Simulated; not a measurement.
**Infrared modes and screening in FeAs₂ (Pnnm)**

Perturbation theory with PBEsol in a plane-wave code on the PBEsol cell, ground state and force constants on a 4×4×8 mesh. Spin-unpolarised throughout; all numbers are computed.

It is orthorhombic, Pnnm (No. 58); conventional cell a = 5.244 Å, b = 5.907 Å, c = 2.840 Å, 14.66 Å³ an atom. Fe has 6 As at 2.33–2.35 Å; As has 3 Fe at 2.33–2.35 Å and 3 As at 2.50–2.84 Å.

```
CELL_PARAMETERS angstrom
5.24392 0.00000 0.00000
0.00000 5.90676 0.00000
0.00000 0.00000 2.83999
ATOMIC_POSITIONS crystal
Fe 0.00000 0.00000 0.00000
Fe 0.50000 0.50000 0.50000
As 0.17921 0.36039 0.00000
As 0.82079 0.63961 0.00000
As 0.67921 0.13961 0.50000
As 0.32079 0.86039 0.50000
```

Optical modes without the longitudinal term:
```tsv
ω (cm⁻¹)	degeneracy	IR intensity, summed over the level ((D/Å)²/amu)
129	1	0.00
141	1	0.00
150	1	0.00
162	1	4.02
183	1	3.79
238	1	58.50
238	1	0.00
242	1	0.00
245	1	0.00
273	1	0.00
274	1	13.99
289	1	0.00
290	1	0.32
315	1	44.00
341	1	25.62
```

All optical modes at Γ are real, from 129 to 341 cm⁻¹ without the longitudinal term; this says nothing of other wave vectors. With the long-range field the highest mode reaches 376 cm⁻¹. By the program's warning the force constants, and with them frequencies and ε⁰, aren't converged on this mesh. Of the real levels 7 are infrared active, the strongest at 238 cm⁻¹.

The clamped-ion dielectric constant comes out as 26.01, 36.13 and 23.44 along x, y and z. With the ions relaxed, ε⁰ is 39.6, 49.7 and 48.4 along x, y and z. Born charges, averaged over directions: Fe -6.61, As +3.31 e.

For comparison, on the r2SCAN cell the mean ε∞ is 28.40 with PBE (ground state on 4×4×8; least gap 0.27 eV).

Spin-orbit coupling is left out.

Time and hardware: 6 timed runs behind this took 8 s to 3.1 min of wall time each (median 37 s), on 4 threads of Arm Neoverse V1. Among them: PBE band structure (6 atoms), 8 s; PBE relaxation (6 atoms), 18 s; PBEsol relaxation (6 atoms), 20 s; r2SCAN relaxation (6 atoms), 54 s; PBEsol phonon run, 3.1 min. The times give a sense of scale, and aren't a controlled comparison. The hosts were shared, so the times are rough. The program was a development build.
